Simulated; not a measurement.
Runs of the program on YTe. The structure is cubic, space group Fm-3m (No. 225). Conventional cell: a = 6.080 Å, b = 6.080 Å, c = 6.080 Å, α = 90.00°, β = 90.00°, γ = 90.00°. Te (site symmetry m-3m) has 6 Y at 3.04 Å as nearest neighbours. Y (site symmetry m-3m) is surrounded by 6 Te at 3.04 Å.

| task | level | potentials or basis | cell | cutoff (eV) | smearing | basis error allowed | gap on the mesh (eV) | pressure (GPa) |
| --- | --- | --- | --- | --- | --- | --- | --- | --- |
| electrostatic potential | LDA | all-electron PAW datasets made for the crystal | cell strained at random at fixed volume | 240 | gaussian 0.05 eV | - | none | (a) |
| band structure | LDA | all-electron LAPW, scalar-relativistic | as given | 187 | fermi-dirac 0.05 eV | 0.001 eV/atom | - | -1.7 |
| band structure | r2SCAN | all-electron LAPW, scalar-relativistic | as given | 188 | fermi-dirac 0.05 eV | 0.001 eV/atom | - | 3.1 |
| single point | PBEsol | all-electron LAPW, scalar-relativistic | as given | 188 | fermi-dirac 0.05 eV | 0.001 eV/atom | none | 0.1 |

Alike in all rows: no spin polarisation; k mesh 8 × 8 × 8.

Problem. Fill in the values left out.

Solution. (a) -1.6.

A k mesh can miss the band edges, and the runs leave out spin-orbit coupling on Te, Y.

A gap of «none» marks a metal or a gap under the smearing width.

Not every run made on this cell is shown here.

Time and hardware: 4 timed runs behind this (inputs of 2 atoms) took 10 to 37 s of wall time each, on one thread of various AMD EPYC, Arm Neoverse and Intel Xeon processors. For example: PBEsol single point, 10 s; LDA band structure, 12 s; r2SCAN band structure, 17 s. The times give a sense of scale, and aren't a controlled comparison. The hosts were shared with other jobs. The program was a development build.
